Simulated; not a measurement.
A crystal relaxed with r2SCAN in a PAW code has space group Pmn2_1 (No. 31) and a = 2.832 Å, b = 4.226 Å, c = 4.714 Å.

| atom | site | x | y | z |
| --- | --- | --- | --- | --- |
| Al | 2a | 0.0000 | 0.7236 | 0.9992 |
| H | 2a | 0.0000 | 0.8067 | 0.4816 |
| Xx | 2a | 0.0000 | 0.5008 | 0.6579 |
| Xx | 2a | 0.0000 | 0.0009 | 0.3537 |

The r2SCAN gap is indirect, 6.862 eV (Y–Γ (0.91 of the way from Y) to Γ), below the direct gap of 6.862 eV at Γ. Least and direct gap differ so little that the kind isn't settled. HSE06 gives an indirect gap of 7.864 eV, from Y–Γ (0.91 of the way from Y) to Γ; the least direct gap is 7.864 eV at Γ. Least and direct gap differ so little that the kind isn't settled. Meshes: r2SCAN 10×6×6, HSE06 6×4×4. r2SCAN's ε∞ is 2.9, 3.1 and 3.0 along x, y and z.

**Question.** Which element is Xx?
A. Te
B. O
C. Se
D. S

**Answer.** B. Xx is O: an 8-atom cell of AlO2H started from a crystallographic database with hydrogen sites as listed. Around Al lie 6 O at 1.86–2.04 Å; around H lie 2 O at 1.02–1.54 Å; around O lie 1 H at 1.54 Å and 3 Al at 1.86 Å; around O lie 1 H at 1.02 Å and 3 Al at 1.96–2.04 Å.

No spin polarisation and no zero-point or thermal motion.

Where an edge lies off the special points, it is a point of the mesh or the k point where a search put PBE's edge or least direct gap, reused for the other functionals, whose own edges may lie a little apart.

The meshes of the hybrids are coarse, so their gaps aren't converged to the digits shown.

Cost: 7 timed runs behind this (inputs of 8 atoms) needed 9.8 s to 1.8 min of wall time each (median 61 s), on 2 threads of AMD EPYC 7R13 (Zen 3), plus one NVIDIA H100 GPU for 2 of the runs. Of these: PBE band structure, 9.8 s on 2 threads; r2SCAN single point, 14 s on 2 threads; r2SCAN relaxation, 61 s on 2 threads; HSE06 single point, 73 s on one NVIDIA H100 GPU, with 2 threads. Each time covers all that its run computed. The hosts were shared, and the program was a development build.
